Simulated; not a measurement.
Runs of the program on Te2Mo. Symmetry: P6_3/mmc, No. 194, hexagonal system. Conventional cell: a = 3.518 Å, b = 3.518 Å, c = 13.974 Å, α = 90.00°, β = 90.00°, γ = 120.00°. Around Te (site symmetry 3m) lie 3 Mo at 2.72 Å. Around Mo (site symmetry -6m2) lie 6 Te at 2.72 Å.

```tsv
task	level	spin	cell	k mesh	points for each segment of the path	gap on the mesh (eV)	pressure (GPa)	relaxed volume (Å³/atom)	largest force (eV/Å)
relaxation of cell and atoms	revPBE	off	relaxed	9 × 9 × 2	-	1.03	0.0	36.58	-
relaxation of cell and atoms	LDA	off	relaxed	9 × 9 × 2	-	0.72	0.0	23.96	-
band structure	BLYP	off	as given	9 × 9 × 2	14	0.82	9.1	-	(c)
band structure	PBE	SOC, no magnetisation	as given	7 × 7 × 2	14	0.82	3.0	-	(b)
relaxation of cell and atoms	PBEsol+D4	off	relaxed	9 × 9 × 2	-	-	0.0	(d)	-
relaxation of cell and atoms	BLYP	off	relaxed	9 × 9 × 2	-	0.86	0.0	42.82	-
band structure	PBE	off	as given	9 × 9 × 2	14	0.78	2.9	-	0.17
relaxation of cell and atoms	RPBE	off	relaxed	9 × 9 × 2	-	(a)	0.0	35.75	-
```

Alike in all rows: potentials or basis built-in PAW; cutoff (eV) 420; smearing fermi-dirac 0.05 eV.

Problem. Fill in the values left out.

Solution. (a) 1.01; (b) 0.19; (c) 0.46; (d) 23.41.

Caveats: spin-orbit coupling is left out, which moves the levels of the heavy elements (some runs); the PAW data sets come from PBE, with cores solved anew for the run's functional, which leaves a small shift of forces and pressure (some runs); the plane-wave basis is chosen anew once the cell has moved, so the energies of steps on either side of that aren't comparable (some runs); odd divisions of the mesh miss points on the zone boundary, where band edges often lie, so the gap on the mesh can be too wide (some runs); the volume moved by over 15 % (some runs); this functional lacks dispersion, which binds the layers, so the pressure and a relaxed spacing across them are unreliable, and here the layers came unbound (some runs); the k mesh misses the band edges, so the gap on the mesh is wider than the one along the path (some runs).

A k mesh can miss the band edges, and rows without SOC leave out spin-orbit coupling on Mo, Te.

Timing: 8 timed runs behind this (inputs of 6 atoms) needed 41 s to 8.6 min of wall time each (median 2.5 min), on 2 threads of Intel Xeon at 2.5 GHz (Skylake/Cascade Lake). For example: LDA cell relaxation, 41 s; BLYP band structure, 41 s; PBEsol+D4 cell relaxation, 60 s; RPBE cell relaxation, 3.9 min; BLYP cell relaxation, 7.2 min; PBE band structure with spin-orbit coupling, 8.6 min. Launch command: `dft run input.yaml --threads 2 --pin off --max-ram 5632MiB --backend cpu --events-out ev --progress --plain --runs-dir out`. The times give a sense of scale, and aren't a controlled comparison. The hosts were shared with other jobs. The program was a development build.
